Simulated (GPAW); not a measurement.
The system is TlI.

```
Tl I
1.0
     4.19800    0.00000    0.00000
     0.00000    4.19800    0.00000
     0.00000    0.00000    4.19800
Tl I
1 1
Cartesian
  0.0000 0.0000 0.0000
  2.0990 2.0990 2.0990
```

Base run:

```yaml
Program: GPAW 26.7.0
Functional: LDA
Potentials_or_basis: the program's PAW data sets (release 1.2.1) made for this functional
Cutoff: 600 eV
Basis: pw
k_mesh: 6 × 6 × 6
Occupations: fermi-dirac, width 0.05 eV
Spin: no spin polarisation
```

Its results: band gap on the k mesh 1.44 eV, indirect (least direct gap 1.78 eV); pressure -2.2 GPa.

Task: The run is repeated on the same cell with these changes: functional from LDA to r2SCAN; potentials or basis from the program's PAW data sets (release 1.2.1) made for this functional to GPAW PAW data sets (gpaw-data 1.2.1). What comes out?

Result: Band gap on the k mesh 1.93 eV, indirect (least direct gap 2.37 eV); pressure 0.7 GPa.

Caveats: spin-orbit coupling is left out, which as a rule narrows the gap of such compounds by several tenths of an eV; the PAW data sets were made with another functional, which shifts forces and pressure a little (some runs).

Not every run made on this cell is shown here.

Wall times with 2 atoms in the input: LDA band structure, 2 min on one thread of Intel Xeon at 2.5 GHz (Skylake/Cascade Lake); r2SCAN band structure, 3.2 min on one thread of Intel Xeon Platinum 8488C (Sapphire Rapids). The times give a sense of scale, and aren't a controlled comparison. The hosts were shared with other jobs, which can slow a run.
